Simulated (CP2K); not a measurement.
The system is TaS2.

```xyz
3
Lattice="6.6153 0.0000 0.0000 5.7733 3.2297 0.0000 5.7733 1.5051 2.8575" Properties=species:S:1:pos:R:3 pbc="T T T"
Ta    3.0285    0.7895    0.4765
S     7.5998    1.9812    1.1957
S    10.5667    2.7547    1.6625
```

Measurements of this composition are mostly on another form, of space group No. 194.

Base run:

- Program: CP2K 2026.2
- Functional: WC
- Potentials or basis: POTENTIAL_UZH Ta GTH-PBE-q13, S GTH-PBE-q6; TZVP-MOLOPT-PBE-GTH basis
- Density cutoff: 9184 eV
- k mesh: 9 × 9 × 9
- Occupations: fermi-dirac, width 0.05 eV
- Spin: no spin polarisation

Its results: band gap on the k mesh none (metal or under the smearing width); pressure -2.2 GPa; largest force 0.031 eV/Å.

Q: After a change of settings the same cell gave: band gap on the k mesh none (metal or under the smearing width); pressure -0.4 GPa; largest force 0.289 eV/Å. Which change was it?
A. functional from WC to PBEsol
B. functional from WC to BEEF-vdW
C. functional from WC to rev-vdW-DF2
D. functional from WC to LDA

A: C.

Caveats: the potentials were made for another functional, which shifts forces and pressure; the basis of atomic orbitals isn't converged, which shifts pressures, moduli and gaps.

Time and hardware: 7 timed runs behind this (inputs of 3 atoms) needed 95 s to 3.4 min of wall time each (median 1.7 min), on one thread of Arm Neoverse V2. Among them: LDA band structure, 95 s; PBEsol band structure, 99 s; PBE single point, 1.7 min; BEEF-vdW single point, 1.8 min. This isn't a like-for-like benchmark. The hosts were shared, so the times are rough.
